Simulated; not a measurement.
## AlGaAs2 (R3m), one atom moved along a line

The calculation used an electronic-structure code, DFT PBEsol, scalar-relativistic, plane waves, PAW. The runs took a 420 eV cutoff, a Γ-centred 12×12×12 mesh and Gaussian smearing (0.05 eV). No spin polarisation. Energies are free energies at this smearing, counted from the undisturbed cell; pressure is positive in compression.

The starting cell (relaxed at this level; it needn't be the usual structure):

```xyz
4
Lattice="2.0043 1.1572 6.5443 -2.0043 1.1572 6.5443 0.0000 -2.3143 6.5443" Properties=species:S:1:pos:R:3 pbc="T T T"
Al    0.0000    0.0000   19.6284
Ga    0.0000    0.0000    9.8191
As    0.0000    0.0000    2.4541
As    0.0000    0.0000   12.2724
```

Atom 2 (Ga) is moved by x along the Cartesian unit vector (0.000, 0.000, 1.000); the cell and all other atoms stay fixed.

| x (Å) | ΔE (meV/cell) |
| --- | --- |
| -0.2000 | 172.9 |
| -0.1333 | 82.3 |
| -0.0667 | 22.1 |
| 0.0000 | 0.0 |
| 0.0333 | 5.9 |
| 0.0667 | 24.8 |
| 0.1000 | 57.9 |
| 0.1333 | 106.5 |
| 0.1667 | 172.4 |
| 0.2000 | 257.0 |

Question: Predict the pressure (GPa) at each point.

Answer:
| x (Å) | pressure (GPa) |
| --- | --- |
| -0.2000 | 0.4 |
| -0.1333 | 0.2 |
| -0.0667 | 0.0 |
| 0.0000 | 0.0 |
| 0.0333 | 0.0 |
| 0.0667 | 0.1 |
| 0.1000 | 0.2 |
| 0.1333 | 0.3 |
| 0.1667 | 0.5 |
| 0.2000 | 0.8 |

Cost: 10 runs of about 2.6 core-minutes in all, on AMD EPYC 9R45 (Zen 5) (shared hosts).